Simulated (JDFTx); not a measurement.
The system is Ca3PbO.

```
Pb Ca O
1.0
     4.84700    0.00000    0.00000
     0.00000    4.84700    0.00000
     0.00000    0.00000    4.84700
Pb Ca O
1 3 1
Direct
  0.00000 0.00000 0.00000
  0.50000 0.50000 0.00000
  0.50000 0.00000 0.50000
  0.00000 0.50000 0.50000
  0.50000 0.50000 0.50000
```

```yaml
Program: JDFTx 1.7.0 (patched build)
Task: single point
Functional: PBEsol
Potentials_or_basis: PseudoDojo-SR-PBEsol-0.4.1-standard with smoothed tails
Cutoff: 1143 eV
Density_cutoff: 9143 eV
k_mesh: 6 × 6 × 6
Occupations: fermi-dirac, width 0.05 eV
Spin: no spin polarisation
```

On this cell: pressure -1.7 GPa; largest force zero by symmetry; band gap on the k mesh none (metal or under the smearing width).

The same run follows on a disturbed copy (atoms moved at random, drawn with an rms of 0.05 Å):

```
Pb Ca O
1.0
     4.84700    0.00000    0.00000
     0.00000    4.84700    0.00000
     0.00000    0.00000    4.84700
Pb Ca O
1 3 1
Direct
  0.00236 0.99172 0.99459
  0.50874 0.49845 0.99527
  0.49436 0.99755 0.49346
  0.00271 0.50373 0.50704
  0.49061 0.49670 0.49912
```

Problem. What does the disturbed cell give?

Solution. The energy (extrapolated to zero smearing) moves by +3.8 meV/atom; pressure -1.6 GPa; largest force 0.239 eV/Å; band gap on the k mesh none (metal or under the smearing width).

Forces on the atoms (eV/Å):
```
Pb  -0.055  0.102  0.062
Ca  -0.162 -0.056  0.113
Ca   0.062  0.062  0.025
Ca  -0.052 -0.140 -0.187
O    0.208  0.032 -0.014
```

Caveats: the empty levels aren't tightly converged.

Timing: of two timed runs behind this (PBEsol single point; inputs of 5 atoms), the shorter needed 8.9 min of wall time and the longer 42 min, on one thread of Intel Xeon 6975P-C (Granite Rapids) or Intel Xeon Platinum 8488C (Sapphire Rapids). Launch command: `jdftx -c 1 -i Ca3PbO.in -o Ca3PbO.out`. The hosts were shared with other jobs, which can slow a run.
